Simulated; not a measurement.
**CsAu: the effect of functional**

CsAu:

```
Au Cs
1.0
     4.34151    0.00000    0.00000
     0.00000    4.34151    0.00000
     0.00000    0.00000    4.34151
Au Cs
1 1
Cartesian
  0.0000 0.0000 0.0000
  2.1708 2.1708 2.1708
```

The cell isn't the ideal one: volume scaled by 1.06.

Alike in all runs:

```yaml
Program: an electronic-structure code
Task: single point
Potentials_or_basis: all-electron LAPW, scalar-relativistic
Cutoff: 117 eV (chosen from the basis error)
Basis_error_allowed: 0.001 eV/atom
k_mesh: 6 × 6 × 6
Occupations: fermi-dirac, width 0.05 eV
Spin: no spin polarisation
```

| functional | gap on the mesh (eV) | pressure (GPa) |
| --- | --- | --- |
| LDA | 0.97 | -2.6 |
| PBEsol | ? | ? |
| r2SCAN | 1.38 | -0.6 |

What does the run with functional PBEsol give?

gap on the mesh 0.98 eV; pressure -1.4 GPa.

Caveats: spin-orbit coupling is left out, which moves the levels of the heavy elements.

A k mesh can miss the band edges.

Runs at the PBE level aren't shown here.

Time and hardware: 3 timed runs behind this (inputs of 2 atoms) needed 4.5 to 5.9 s of wall time each, on one thread of Intel Xeon 6975P-C (Granite Rapids). The hosts were shared, and the program was a development build.
